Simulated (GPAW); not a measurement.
Runs of GPAW 26.7.0 on Ti4S5. The cell holds a slab with vacuum, 9 atoms: a = 3.267 Å, b = 3.267 Å, c = 27.868 Å, α = 90.00°, β = 90.00°, γ = 120.00°. 

```csv
level,potentials or basis,gap on the mesh (eV),largest force (eV/Å),work function (eV)
BEEF-vdW,"GPAW PAW data sets (gpaw-data 1.2.1), pw",none,2.13,6.40
LDA,"the program's PAW data sets (release 1.2.1) made for this functional, pw",none,2.03,6.30
RPBE,"the program's PAW data sets (release 1.2.1) made for this functional, pw",none,2.13,5.97
WC,"PAW data sets generated in the run's folder for this functional, pw",none,2.04,6.10
PBEsol,"PAW data sets generated in the run's folder for this functional, pw",none,2.02,6.11
vdW-DF-cx,"GPAW PAW data sets (gpaw-data 1.2.1), pw",none,2.03,6.19
PBE,"GPAW PAW data sets (gpaw-data 1.2.1), pw",none,2.10,(a)
revPBE,"the program's PAW data sets (release 1.2.1) made for this functional, pw",none,(b),5.97
```

Alike in all rows: task single point; no spin polarisation; cell the (0 0 1) slab of TiS, cut from the database cell, not relaxed; k mesh 9 × 9 × 1; cutoff (eV) 450; smearing fermi-dirac 0.05 eV.

Task: Estimate the missing entries.

Result: (a) 6.07; (b) 2.12.

Caveats: the PAW data sets were made with another functional, which shifts forces and pressure a little (some runs).

A k mesh can miss the band edges.

A gap of «none» marks a metal or a gap under the smearing width.

Not every run made on this cell is shown here.

Cost: 8 timed runs behind this (inputs of 9 atoms) took 2.2 to 3.4 min of wall time each (median 2.3 min), on one thread of Arm Neoverse V1. Of these: LDA single point, 2.2 min; vdW-DF-cx single point, 2.3 min; revPBE single point, 2.3 min; PBE single point, 2.3 min; BEEF-vdW single point, 2.6 min; RPBE single point, 3.4 min. Each time covers all that its run computed. The hosts were shared, so the times are rough.
